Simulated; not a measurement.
# Emptying LiTi2S4 of Li

Level of theory: DFT PBE+D3(BJ), scalar-relativistic, plane waves, PAW.

Plane waves to 420 eV, a k mesh through Γ of 10×10×6 on the computed 7-atom cell and Gaussian smearing (0.10 eV); no spin polarisation for the host; each changed cell takes a mesh and smearing chosen by its own gap and starts from the host's moments or customary ones, or runs without spin. Cells and atoms are relaxed to the nearest stationary point that keeps the symmetry of their start (forces under 0.02 to 0.04 eV/Å, stress under 0.1 to 0.2 GPa); energies are at zero smearing, without zero-point or thermal terms.

Relaxed LiTi2S4 (gap on the mesh 0 eV):

```
Li Ti S
1.0
     6.62987   -1.68360   -0.04863
     6.62987    1.68360   -0.04863
    -2.47806    0.00000    5.27350
Li Ti S
1 2 4
Direct
  0.50000 0.50000 0.50000
  0.75273 0.75273 0.75934
  0.24727 0.24727 0.24066
  0.62660 0.62660 0.96266
  0.13023 0.13023 0.46515
  0.86977 0.86977 0.53485
  0.37340 0.37340 0.03734
```

Cases, by atom numbers of the cell above: (1) atom 1 removed.

Task: Give for each case the energy to move one Li into Li metal, the mean voltage and the change of the cell.

Result:
```json
{"case": "1", "formula": "TiS2", "energy per Li (eV)": "2.30", "mean voltage against Li (V)": "2.30", "ΔV (%)": "-8.0", "principal strains (%)": "-0.2 -0.2 -7.6", "space group": "P-3m1", "gap (eV)": "0"}
```

Task: What happens when all Li is exchanged for Na?

Result: The exchange against the metals takes 0.34 eV per ion, the volume changes by +15.8 % (C2/m, gap 0 eV), and the mean voltage of Na over the emptied host is 1.96 V.

Emptied cells are the nearest stationary points that keep their symmetry and need not be the stable phases of those compositions. Voltages count 1 electron per Li.

Spin polarisation was left out, and a magnetic state may lie lower.

Cost: 3 runs of about 6.6 core-minutes in all, on AMD EPYC 7B13 (Zen 3) (shared hosts).